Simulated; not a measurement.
Input for the program (plane-wave DFT), SrC₂:

```yaml
crystal:
  lattice:
    - [-2.1799587736, 2.1799587736, 3.5849600327]
    - [2.1799587736, -2.1799587736, 3.5849600327]
    - [2.1799587736, 2.1799587736, -3.5849600327]
  atoms:
    - { symbol: Sr, position: [0.0, 0.0, 0.0] }
    - { symbol: C, position: [0.412, 0.412, 0.0] }
    - { symbol: C, position: [0.588, 0.588, 0.0] }
basis:
  ecutwfc: "18 Ha"
kpoints:
  mp_grid: { kspacing: 0.4 }
hamiltonian:
  xc: pbe
  dispersion: d4
scf:
  occupations: { method: gaussian, width: 0.1 }
output:
  forces: true
  stress: true
  eigenvalues: true
magnetization:
  spin_polarized: true
  initial_magnetization: 2.0
```

Command:

```bash
dft run input.yaml --threads 1 --pin off --max-ram 1331MiB --backend cpu --events-out ev --progress --plain --runs-dir out
```

Output, shortened (HF is the Harris–Foulkes energy, dr2 the density residual in eV):

```text
Pseudopotential: Sr, paw, valence charge 10, recommended cutoff 420 eV (normal)
Pseudopotential: C, paw, valence charge 4, recommended cutoff 420 eV (normal)
Crystal: 3 atoms, lattice volume = 68.146 Å³
Basis set: ecut = 489.8049 eV, 1661 PW (Γ), exchange–correlation on 72×72×72 points (8 copies of the dense FFT grid, shifted against one another)
Bands: 14, of which v1, the nominal top of the filled ones, is band 9 counted from 1 (8 counted from 0)
Symmetry: 16 space group operations
Space group: I4/mmm (ITA 139), of the structure as read, at distance tolerance 4.1e-5 Å
k-points: 30 of 216
Initial density: superposition of atomic densities
Starting moments: Σ|m| = 2 μB on 3 of 3 sites
SCF iter   1: HF=-4042.559396 eV  Δρ=3.19e-2 (↑2.58e-2 ↓3.19e-2) dr2=1.50e0  dr2_m=2.04e-1  M=2.000 μB ∫|m|=2.000 μB
spin=Collinear: Kerker preconditioning applied to the charge; magnetization (m = ρ↑ − ρ↓) channel mixes plain (no charge-response kernel on spin).
SCF iter   2: HF=-4046.325271 eV  Δρ=4.93e-2 (↑2.56e-2 ↓4.93e-2) dr2=2.37e0  dr2_m=4.31e-1  M=0.000 μB ∫|m|=0.193 μB
SCF iter   3: HF=-4046.000228 eV  Δρ=2.87e-2 (↑2.02e-2 ↓2.87e-2) dr2=4.42e-1  dr2_m=2.26e-1  M=0.000 μB ∫|m|=0.150 μB
SCF iter   4: HF=-4046.054847 eV  Δρ=1.62e-2 (↑1.54e-2 ↓1.62e-2) dr2=8.00e-2  dr2_m=1.19e-1  M=0.000 μB ∫|m|=0.115 μB
   ...
SCF iter  13: HF=-4046.190610 eV  Δρ=6.41e-6 (↑2.96e-6 ↓6.41e-6) dr2=3.60e-8  dr2_m=1.09e-8  M=0.000 μB ∫|m|=0.000 μB
SCF iter  14: HF=-4046.190610 eV  Δρ=8.97e-7 (↑6.96e-7 ↓8.97e-7) dr2=4.93e-10  dr2_m=2.82e-10  M=0.000 μB ∫|m|=0.000 μB
SCF iter  15: F=-4046.190610 eV  HF=-4046.190610 eV  Δρ=8.33e-8 (↑8.33e-8 ↓7.85e-8) dr2=9.27e-13  dr2_m=3.86e-12  M=0.000 μB ∫|m|=0.000 μB
WARN: dispersion: an atom stands within reach of a switch of its C6 between two reference coordination numbers of its element: through that C6 alone …
SCF 1 converged in 15 iterations: F = -4046.190610 eV  dr2 = 9.27e-13
WARN: the starting moments were not kept: the SCF closed with an absolute magnetisation of 1.2e-6 μB, where they sum to 2 μB in size (3 sites). That is at most 0.1 of that sum. Measured as dr2_m measures the in/out step, that magnetisation stands 1.5e-13 eV from none, at or under the dr2_threshold of 1.0e-7 eV: it is no larger than a step whose dr2_m would equal this threshold. The system may hold no moment …
SCF converged after 15 iterations
Magnetization: 0.0000 μB (9.0000 up, 9.0000 down)
Absolute magnetization: 0.0000 μB (∫|ρ↑−ρ↓|, with the PAW one-centre terms)
Per-site moments (μB) at R_I (Å): [(-3.9183e-8, 1.2185), (1.2063e-8, 0.5205), (1.2063e-8, 0.5205)]
Free energy (F): -4046.190610 eV
E sigma→0 (E₀):  -4046.190610 eV
Fermi energy:    4.395091 eV
--- Forces (eV/Å), atoms counted from 1 ---
  atom   1  Sr     0.00000000    -0.00000000     0.00000000
  atom   2  C      0.00000000    -0.00000000    -0.49608569
  atom   3  C     -0.00000000    -0.00000000     0.49608569
--- Stress (GPa, compression-positive) ---
       -3.864465      -0.000000       0.000000
       -0.000000      -3.864465       0.000000
        0.000000      -0.000000      -6.098809
  P = ⅓ Tr σ = -4.6092 GPa (-46.092 kbar)
```

Settings here are deliberately varied, not converged. The starting moments weren't kept.

Wall-clock times with 3 atoms in the input: PBE single point, 4 s; PBE+D4 single point, 15 s. They ran on one thread (processor not recorded). This isn't a like-for-like benchmark. The program was a development build.
